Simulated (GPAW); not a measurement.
# SnSe2 (P-3m1) in GPAW: settings compared

The runs below take SnSe2 through relaxation of cell and atoms, single point, with revPBE, PBE.

All numbers are computed with GPAW 26.7.0; they aren't measurements. Logs are shortened: lines on timing, memory, paths and dates and some standing lists are left out, and cuts for length are marked. The log counts tension as positive stress, the text compression.

## Step 1: Starting point

It takes space group P-3m1 (No. 164, trigonal). The conventional cell has a = 3.811 Å, b = 3.811 Å, c = 6.136 Å, α = 90.00°, β = 90.00°, γ = 120.00°. Sn (site symmetry -3m) has 6 Se at 2.68 Å as nearest neighbours. Se (site symmetry 3m) is surrounded by 3 Sn at 2.68 Å.

## Step 2: Relaxation of cell and atoms, revPBE

File run.py:

```python
from ase.filters import FrechetCellFilter
from ase.io import read, write
from ase.optimize import LBFGS
from gpaw import GPAW, PW

atoms = read('SnSe2.xyz')

calc = GPAW(mode=PW(600),
            xc='revPBE',
            kpts={'size': (6, 6, 3), 'gamma': True},
            occupations={'name': 'fermi-dirac', 'width': 0.05},
            nbands=24,
            convergence={'density': 1e-06, 'energy': 1e-06, 'eigenstates': 1e-10},
            maxiter=150,
            txt='gpaw.txt')
atoms.calc = calc
opt = LBFGS(FrechetCellFilter(atoms), trajectory='relax.traj', logfile='-')
done = opt.run(fmax=0.02, steps=100)
calc.write('gs.gpw')
write('result.traj', atoms)
print('Converged:', done)
print('Cell:', atoms.cell.cellpar().round(4))
print('Volume:', round(atoms.get_volume(), 4))
print(atoms.get_scaled_positions().round(5))
```

File SnSe2.xyz:

```xyz
3
Lattice="3.8110000000 0.0000000000 0.0000000000 -1.9055000000 3.3004228138 0.0000000000 0.0000000000 0.0000000000 6.1360000000" Properties=species:S:1:pos:R:3 pbc="T T T"
Sn     0.0000000000      0.0000000000      0.0000000000
Se     1.9055000002      1.1001409378      4.6081360000
Se    -0.0000000002      2.2002818760      1.5278640000
```

Potentials or basis: the program's PAW data sets (release 1.2.1) made for this functional, pw.

On the command line:

```sh
$ OMP_NUM_THREADS=1 python run.py
```

gpaw.txt:

```text
__  _  _
 | _ |_)|_||  |
 |__||  | ||/\| - 26.7.0

Input parameters:
  mode=PW(ecut=600.0),
  convergence={'density': 1e-06, 'energy': 1e-06, 'eigenstates': 1e-10},
  kpts=MonkhorstPack(size=(6, 6, 3), gamma=True),
  maxiter=150,
  nbands=24,
  occupations=Occupations(name='fermi-dirac', width=0.05),
  xc=XC(name='revPBE')

Diagonalizing LCAO Hamiltonian
Converting LCAO to pw mode

             Se

         Se

       Sn

Atoms  # Å, Bohr magnetons
|   | symbol |         x |        y |        z |    initial magnetic moments |
|---|--------|-----------|----------|----------|-----------------------------|
| 0 |     Sn |  0.000000 | 0.000000 | 0.000000 | ( 0.0000,  0.0000,  0.0000) |
| 1 |     Se |  1.905500 | 1.100141 | 4.608136 | ( 0.0000,  0.0000,  0.0000) |
| 2 |     Se | -0.000000 | 2.200282 | 1.527864 | ( 0.0000,  0.0000,  0.0000) |

Unit cell  # Å
| periodic |         x |        y |        z |  lengths |     angles |
|----------|-----------|----------|----------|----------|------------|
|      yes |  3.811000 | 0.000000 | 0.000000 | 3.811000 |  90.000000 |
|      yes | -1.905500 | 3.300423 | 0.000000 | 3.811000 |  90.000000 |
|      yes |  0.000000 | 0.000000 | 6.136000 | 6.136000 | 120.000000 |

Number of symmetries: 12
Symmetry operations  # r_c * U_cc + t_c -> r_c
|    | kind |            matrix            |
|----|------|------------------------------|
|  0 |  σ   |  1, 1, 0,  0,-1, 0,  0, 0, 1 |
|  1 |  S6  |  1, 1, 0, -1, 0, 0,  0, 0,-1 |
|  2 |  E   |  1, 0, 0,  0, 1, 0,  0, 0, 1 |
|  3 |  C2  |  1, 0, 0, -1,-1, 0,  0, 0,-1 |
|  4 |  C2  |  0, 1, 0,  1, 0, 0,  0, 0,-1 |
|  5 |  C3  |  0, 1, 0, -1,-1, 0,  0, 0, 1 |
|  6 |  S6  |  0,-1, 0,  1, 1, 0,  0, 0,-1 |
|  7 |  σ   |  0,-1, 0, -1, 0, 0,  0, 0, 1 |
|  8 |  σ   | -1, 0, 0,  1, 1, 0,  0, 0, 1 |
|  9 |  i   | -1, 0, 0,  0,-1, 0,  0, 0,-1 |
| 10 |  C3  | -1,-1, 0,  1, 0, 0,  0, 0, 1 |
| 11 |  C2  | -1,-1, 0,  0, 1, 0,  0, 0,-1 |
[... 204 lines left out ...]
Forces  # eV/Ang
|        x |        y |        z |
|----------|----------|----------|
| -0.00000 |  0.00000 |  0.00000 |  # Sn   0
|  0.00000 | -0.00000 | -0.76584 |  # Se   1
|  0.00000 |  0.00000 |  0.76584 |  # Se   2

Interpolating wave functions to new cell

             Se

         Se

       Sn

Atoms  # Å, Bohr magnetons
|   | symbol |         x |        y |        z |    initial magnetic moments |
|---|--------|-----------|----------|----------|-----------------------------|
| 0 |     Sn | -0.000000 | 0.000000 | 0.000000 | ( 0.0000,  0.0000,  0.0000) |
| 1 |     Se |  1.914578 | 1.105382 | 4.624569 | ( 0.0000,  0.0000,  0.0000) |
| 2 |     Se | -0.000000 | 2.210765 | 1.547967 | ( 0.0000,  0.0000,  0.0000) |

Unit cell  # Å
| periodic |         x |         y |         z |  lengths |     angles |
|----------|-----------|-----------|-----------|----------|------------|
|      yes |  3.829157 | -0.000000 | -0.000000 | 3.829157 |  90.000000 |
|      yes | -1.914578 |  3.316147 |  0.000000 | 3.829157 |  90.000000 |
|      yes | -0.000000 |  0.000000 |  6.172536 | 6.172536 | 120.000000 |

Number of symmetries: 12
Symmetry operations  # r_c * U_cc + t_c -> r_c
|    | kind |            matrix            |
|----|------|------------------------------|
|  0 |  σ   |  1, 1, 0,  0,-1, 0,  0, 0, 1 |
|  1 |  S6  |  1, 1, 0, -1, 0, 0,  0, 0,-1 |
|  2 |  E   |  1, 0, 0,  0, 1, 0,  0, 0, 1 |
|  3 |  C2  |  1, 0, 0, -1,-1, 0,  0, 0,-1 |
|  4 |  C2  |  0, 1, 0,  1, 0, 0,  0, 0,-1 |
|  5 |  C3  |  0, 1, 0, -1,-1, 0,  0, 0, 1 |
|  6 |  S6  |  0,-1, 0,  1, 1, 0,  0, 0,-1 |
|  7 |  σ   |  0,-1, 0, -1, 0, 0,  0, 0, 1 |
|  8 |  σ   | -1, 0, 0,  1, 1, 0,  0, 0, 1 |
|  9 |  i   | -1, 0, 0,  0,-1, 0,  0, 0,-1 |
| 10 |  C3  | -1,-1, 0,  1, 0, 0,  0, 0, 1 |
| 11 |  C2  | -1,-1, 0,  0, 1, 0,  0, 0,-1 |
[... 684 lines left out ...]
Gap: 0.703 eV
Transition (v -> c):
  (s=0, k=3, n=12, [0.17, 0.00, 0.00]) -> (s=0, k=16, n=13, [0.50, 0.50, 0.33])
Direct/indirect transitions are different
Direct gap: 0.991 eV
Transition at: (s=0, k=0, n=12, [0.00, 0.00, 0.00])

Stress tensor  # eV/Ang^3
|         x |         y |         z |
|-----------|-----------|-----------|
| -0.003540 |  0.000000 |  0.000000 |
|  0.000000 | -0.003540 |  0.000000 |
|  0.000000 |  0.000000 | -0.004621 |

Forces  # eV/Ang
|       x |       y |        z |
|---------|---------|----------|
| 0.00000 | 0.00000 |  0.00000 |  # Sn   0
| 0.00000 | 0.00000 |  0.24169 |  # Se   1
| 0.00000 | 0.00000 | -0.24169 |  # Se   2

Interpolating wave functions to new cell

             Se

         Se

       Sn

Atoms  # Å, Bohr magnetons
|   | symbol |         x |         y |         z |    initial magnetic moments |
|---|--------|-----------|-----------|-----------|-----------------------------|
| 0 |     Sn |  0.000000 | -0.000000 | -0.000000 | ( 0.0000,  0.0000,  0.0000) |
| 1 |     Se |  1.954410 |  1.128379 |  4.724604 | ( 0.0000,  0.0000,  0.0000) |
| 2 |     Se | -0.000000 |  2.256759 |  1.609494 | ( 0.0000,  0.0000,  0.0000) |
[... 213 lines left out ...]
Gap: 0.702 eV
Transition (v -> c):
  (s=0, k=3, n=12, [0.17, 0.00, 0.00]) -> (s=0, k=16, n=13, [0.50, 0.50, 0.33])
Direct/indirect transitions are different
Direct gap: 0.953 eV
Transition at: (s=0, k=0, n=12, [0.00, 0.00, 0.00])

Stress tensor  # eV/Ang^3
|         x |         y |         z |
|-----------|-----------|-----------|
|  0.000590 | -0.000000 |  0.000000 |
| -0.000000 |  0.000590 | -0.000000 |
|  0.000000 | -0.000000 | -0.001516 |

Forces  # eV/Ang
|       x |        y |        z |
|---------|----------|----------|
| 0.00000 |  0.00000 |  0.00000 |  # Sn   0
| 0.00000 | -0.00000 |  0.29212 |  # Se   1
| 0.00000 | -0.00000 | -0.29212 |  # Se   2

Interpolating wave functions to new cell

             Se

         Se

       Sn

Atoms  # Å, Bohr magnetons
|   | symbol |         x |         y |         z |    initial magnetic moments |
|---|--------|-----------|-----------|-----------|-----------------------------|
| 0 |     Sn |  0.000000 | -0.000000 | -0.000000 | ( 0.0000,  0.0000,  0.0000) |
| 1 |     Se |  1.966175 |  1.135172 |  4.782162 | ( 0.0000,  0.0000,  0.0000) |
| 2 |     Se | -0.000000 |  2.270343 |  1.603326 | ( 0.0000,  0.0000,  0.0000) |

Unit cell  # Å
| periodic |         x |        y |        z |  lengths |     angles |
|----------|-----------|----------|----------|----------|------------|
|      yes |  3.932350 | 0.000000 | 0.000000 | 3.932350 |  90.000000 |
|      yes | -1.966175 | 3.405515 | 0.000000 | 3.932350 |  90.000000 |
|      yes |  0.000000 | 0.000000 | 6.385488 | 6.385488 | 120.000000 |

Number of symmetries: 12
Symmetry operations  # r_c * U_cc + t_c -> r_c
|    | kind |            matrix            |
|----|------|------------------------------|
|  0 |  σ   |  1, 1, 0,  0,-1, 0,  0, 0, 1 |
|  1 |  S6  |  1, 1, 0, -1, 0, 0,  0, 0,-1 |
|  2 |  E   |  1, 0, 0,  0, 1, 0,  0, 0, 1 |
|  3 |  C2  |  1, 0, 0, -1,-1, 0,  0, 0,-1 |
|  4 |  C2  |  0, 1, 0,  1, 0, 0,  0, 0,-1 |
|  5 |  C3  |  0, 1, 0, -1,-1, 0,  0, 0, 1 |
|  6 |  S6  |  0,-1, 0,  1, 1, 0,  0, 0,-1 |
|  7 |  σ   |  0,-1, 0, -1, 0, 0,  0, 0, 1 |
|  8 |  σ   | -1, 0, 0,  1, 1, 0,  0, 0, 1 |
|  9 |  i   | -1, 0, 0,  0,-1, 0,  0, 0,-1 |
| 10 |  C3  | -1,-1, 0,  1, 0, 0,  0, 0, 1 |
| 11 |  C2  | -1,-1, 0,  0, 1, 0,  0, 0,-1 |
[... 189 lines left out ...]
Gap: 0.730 eV
Transition (v -> c):
  (s=0, k=3, n=12, [0.17, 0.00, 0.00]) -> (s=0, k=16, n=13, [0.50, 0.50, 0.33])
Direct/indirect transitions are different
Direct gap: 0.905 eV
Transition at: (s=0, k=0, n=12, [0.00, 0.00, 0.00])

Stress tensor  # eV/Ang^3
|         x |         y |         z |
|-----------|-----------|-----------|
|  0.004983 |  0.000000 |  0.000000 |
| -0.000000 |  0.004983 | -0.000000 |
|  0.000000 | -0.000000 | -0.000265 |

Forces  # eV/Ang
|       x |        y |        z |
|---------|----------|----------|
| 0.00000 |  0.00000 |  0.00000 |  # Sn   0
| 0.00000 | -0.00000 |  0.28199 |  # Se   1
| 0.00000 |  0.00000 | -0.28199 |  # Se   2

Interpolating wave functions to new cell

             Se

         Se

       Sn

Atoms  # Å, Bohr magnetons
|   | symbol |         x |         y |         z |    initial magnetic moments |
|---|--------|-----------|-----------|-----------|-----------------------------|
| 0 |     Sn |  0.000000 | -0.000000 | -0.000000 | ( 0.0000,  0.0000,  0.0000) |
| 1 |     Se |  1.977747 |  1.141853 |  4.860272 | ( 0.0000,  0.0000,  0.0000) |
| 2 |     Se | -0.000000 |  2.283705 |  1.585789 | ( 0.0000,  0.0000,  0.0000) |
[... 198 lines left out ...]
|          9 |         3.268 |     2.000 |
|         10 |         3.539 |     2.000 |
[... 8 lines left out ...]
|         19 |        12.696 |     0.000 |
|         20 |        12.929 |     0.000 |
|        ... |               |           |
|         23 |        14.505 |     0.000 |

Gap: 0.775 eV
Transition (v -> c):
  (s=0, k=3, n=12, [0.17, 0.00, 0.00]) -> (s=0, k=16, n=13, [0.50, 0.50, 0.33])
Direct/indirect transitions are different
Direct gap: 0.863 eV
Transition at: (s=0, k=0, n=12, [0.00, 0.00, 0.00])

Stress tensor  # eV/Ang^3
|         x |        y |         z |
|-----------|----------|-----------|
|  0.007822 | 0.000000 |  0.000000 |
| -0.000000 | 0.007822 |  0.000000 |
|  0.000000 | 0.000000 | -0.002420 |

Forces  # eV/Ang
|        x |        y |        z |
|----------|----------|----------|
| -0.00000 |  0.00000 |  0.00000 |  # Sn   0
| -0.00000 | -0.00000 |  0.17768 |  # Se   1
|  0.00000 |  0.00000 | -0.17768 |  # Se   2

Interpolating wave functions to new cell

             Se

         Se

       Sn
[... 1461 lines left out ...]
Gap: 0.874 eV
Transition (v -> c):
  (s=0, k=3, n=12, [0.17, 0.00, 0.00]) -> (s=0, k=16, n=13, [0.50, 0.50, 0.33])
Direct/indirect transitions are different
Direct gap: 1.186 eV
Transition at: (s=0, k=16, n=12, [0.50, 0.50, 0.33])

Stress tensor  # eV/Ang^3
|         x |         y |         z |
|-----------|-----------|-----------|
| -0.007061 |  0.000000 |  0.000000 |
|  0.000000 | -0.007061 |  0.000000 |
|  0.000000 |  0.000000 | -0.009533 |

Forces  # eV/Ang
|       x |       y |        z |
|---------|---------|----------|
| 0.00000 | 0.00000 |  0.00000 |  # Sn   0
| 0.00000 | 0.00000 | -0.20039 |  # Se   1
| 0.00000 | 0.00000 |  0.20039 |  # Se   2

Interpolating wave functions to new cell

             Se

         Se

       Sn

Atoms  # Å, Bohr magnetons
|   | symbol |         x |         y |        z |    initial magnetic moments |
|---|--------|-----------|-----------|----------|-----------------------------|
| 0 |     Sn |  0.000000 | -0.000000 | 0.000000 | ( 0.0000,  0.0000,  0.0000) |
| 1 |     Se |  1.938814 |  1.119375 | 6.088284 | ( 0.0000,  0.0000,  0.0000) |
| 2 |     Se | -0.000000 |  2.238750 | 1.591615 | ( 0.0000,  0.0000,  0.0000) |
[... 971 lines left out ...]
Stress tensor  # eV/Ang^3
|        x |        y |         z |
|----------|----------|-----------|
| 0.000153 | 0.000000 |  0.000000 |
| 0.000000 | 0.000153 |  0.000000 |
| 0.000000 | 0.000000 | -0.000317 |

Forces  # eV/Ang
|        x |       y |        z |
|----------|---------|----------|
|  0.00000 | 0.00000 |  0.00000 |  # Sn   0
|  0.00000 | 0.00000 | -0.00682 |  # Se   1
| -0.00000 | 0.00000 |  0.00682 |  # Se   2

# Writing to gs.gpw (mode='')
```

Wall time 5.7 min (1 thread of AMD EPYC 7R43 (Zen 3), shared host); peak memory 0.28 GiB.

What came out:

* Free energy: -11.2796 eV
* Relaxed volume: 37.86 Å³/atom
* Relaxed cell: a = 3.902 Å, b = 3.902 Å, c = 8.613 Å, α = 90.00°, β = 90.00°, γ = 120.00°
* Space group after relaxing (to 0.05 Å): P-3m1 (No. 164)
* Energy gained by relaxing: 83.1 meV/atom
* Ionic steps: 17
* Pressure after relaxing: 0.0 GPa
* Largest force after relaxing: 0.007 eV/Å
* Band gap on the k mesh: 0.86 eV, indirect (least direct gap 1.14 eV)

Forces in eV/Å, atoms in the order of the input:
```
Sn   0.000  0.000  0.000
Se   0.000  0.000 -0.007
Se   0.000  0.000  0.007
```

Step by step:
```
step  energy change (eV)  largest force (eV/Å)  pressure (GPa)  volume (Å³)
   1              0.0000                0.7658            6.73        77.18
   2             -0.0584                0.4886            5.06        78.38
   3             -0.1342                0.1779            1.10        81.97
   4             -0.1378                0.2417            0.62        82.63
   5             -0.1439                0.2921            0.02        83.81
   6             -0.1527                0.2820           -0.52        85.51
   7             -0.1624                0.1777           -0.71        87.34
   8             -0.1683                0.0390           -0.46        88.27
   9             -0.1717                0.0569           -0.12        88.47
  10             -0.1764                0.1465            0.30        88.59
  11             -0.1856                0.2395            0.85        89.10
  12             -0.2013                0.2842            1.32        90.79
  13             -0.2213                0.2004            1.26        94.41
  14             -0.2379                0.0614            0.67       100.00
  15             -0.2460                0.0214            0.22       106.14
  16             -0.2485                0.0206            0.06       110.80
  17             -0.2492                0.0068            0.00       113.59
```

Final structure:
```
Sn Se
1.0
     3.90234    0.00000    0.00000
    -1.95117    3.37953    0.00000
     0.00000    0.00000    8.61296
Sn Se
1 2
Direct
  0.00000 0.00000 0.00000
  0.66667 0.33333 0.81521
  0.33333 0.66667 0.18479
```

Levels at points of the mesh, in eV from the valence-band top:
```csv
k point,band 10,band 11,band 12,band 13,band 14,band 15,band 16,band 17
"(0.00, 0.00, 0.00)",-0.46,-0.46,-0.09,-0.09,1.41,3.10,4.57,4.57
"(0.50, 0.50, 0.00)",-2.10,-2.10,-0.57,-0.28,0.88,4.12,5.74,5.77
```

Caveat: the real-space grid changes only in steps as the cell moves; the volume moved by over 15 % at a fixed basis, so the end points are rough; spin-orbit coupling is left out, which moves the levels of the heavy elements; an odd mesh through Γ misses points on the zone boundary, where band edges often lie; this functional lacks dispersion, which binds the layers, so the pressure and a relaxed spacing across them are unreliable, and here the layers came unbound; the volume moved by +47 % from the deposited cell, more than functionals usually miss. Zero-point motion and thermal expansion aren't in these numbers.

## Step 3: Single point, PBE

File run.py:

```python
from ase import Atoms
from ase.dft.bandgap import bandgap
from ase.io import write
from ase.units import GPa
from gpaw import GPAW, PW

atoms = Atoms(['Sn', 'Se', 'Se'],
              cell=[[3.811, 0.0, 0.0],
                    [-1.9055, 3.3004228138, 0.0],
                    [0.0, 0.0, 6.136]],
              scaled_positions=[[0.0, 0.0, 0.0],
                                [0.6666666667, 0.3333333333, 0.751],
                                [0.3333333333, 0.6666666667, 0.249]],
              pbc=True)

calc = GPAW(mode=PW(400),
            xc='PBE',
            kpts={'size': (7, 7, 4), 'gamma': True},
            occupations={'name': 'fermi-dirac', 'width': 0.05},
            nbands=24,
            maxiter=120,
            txt='gpaw.txt')
atoms.calc = calc
energy = atoms.get_potential_energy()
forces = atoms.get_forces()
stress = atoms.get_stress()
calc.write('gs.gpw')
write('result.traj', atoms)
print(f'Energy: {energy:.6f} eV')
print('Forces (eV/A):')
print(forces.round(4))
print('Stress (GPa):', (stress / GPa).round(3))
print('Fermi level:', round(calc.get_fermi_level(), 4), 'eV')
print(f'Gap: {bandgap(calc)[0]:.4f} eV, direct: {bandgap(calc, direct=True)[0]:.4f} eV')
```

Potentials or basis: GPAW PAW data sets (gpaw-data 1.2.1), pw.

On the command line:

```sh
$ OMP_NUM_THREADS=1 python run.py
```

It took 14 s on 1 thread of Arm Neoverse V2, shared host; peak memory 0.15 GiB.

The run converged, but some of its settings lie outside the range that counts as converged, so its numbers aren't taken as properties of the crystal.

What came out:

| Property | Result |
| --- | --- |
| Free energy | -11.8178 eV |
| Pressure | 3.8 GPa |
| Largest force | 0.761 eV/Å |
| Band gap on the k mesh | 0.82 eV, indirect (least direct gap 1.10 eV) |

Caveat: the cutoff is short for stress and forces, so pressures can be off by a GPa or more; spin-orbit coupling is left out, which moves the levels of the heavy elements; an odd mesh through Γ misses points on the zone boundary, where band edges often lie; this functional lacks dispersion, which binds the layers, so the pressure and a relaxed spacing across them are unreliable.
